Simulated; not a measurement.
The system is KCl (Sylvite).

```
K Cl
1.0
     0.00000    3.14647    3.14647
     3.14647    0.00000    3.14647
     3.14647    3.14647    0.00000
K Cl
1 1
Direct
  0.00000 0.00000 0.00000
  0.50000 0.50000 0.50000
```

Base run:

| Property | Result |
| --- | --- |
| Program | unnamed code |
| Functional | r2SCAN |
| Potentials or basis | all-electron LAPW, scalar-relativistic |
| Cutoff | 139 eV |
| Density cutoff | 558 eV |
| Basis error allowed | 0.001 eV/atom |
| k mesh | 7 × 7 × 7 |
| Occupations | fermi-dirac, width 0.05 eV |
| Spin | no spin polarisation |

Its results: band gap on the k mesh 5.83 eV, direct; pressure 0.0 GPa.

Task: After a change of settings the same cell gave: band gap on the k mesh 4.74 eV, direct; pressure -2.0 GPa. Which change was it?
A. functional from r2SCAN to LDA
B. functional from r2SCAN to PBEsol
C. functional from r2SCAN to PBE

Result: A.

r2SCAN gives the wider gap, since meta-GGAs in the generalised Kohn-Sham scheme recover part of the derivative discontinuity.

Not every run made on this cell is shown here.

Wall times with 2 atoms in the input: LDA band structure, 8.6 s; PBE band structure, 11 s; PBEsol band structure, 12 s; r2SCAN band structure, 13 s. They ran on one thread of AMD EPYC 7R43 (Zen 3). The times give a sense of scale, and aren't a controlled comparison. The hosts were shared, and the program was a development build.
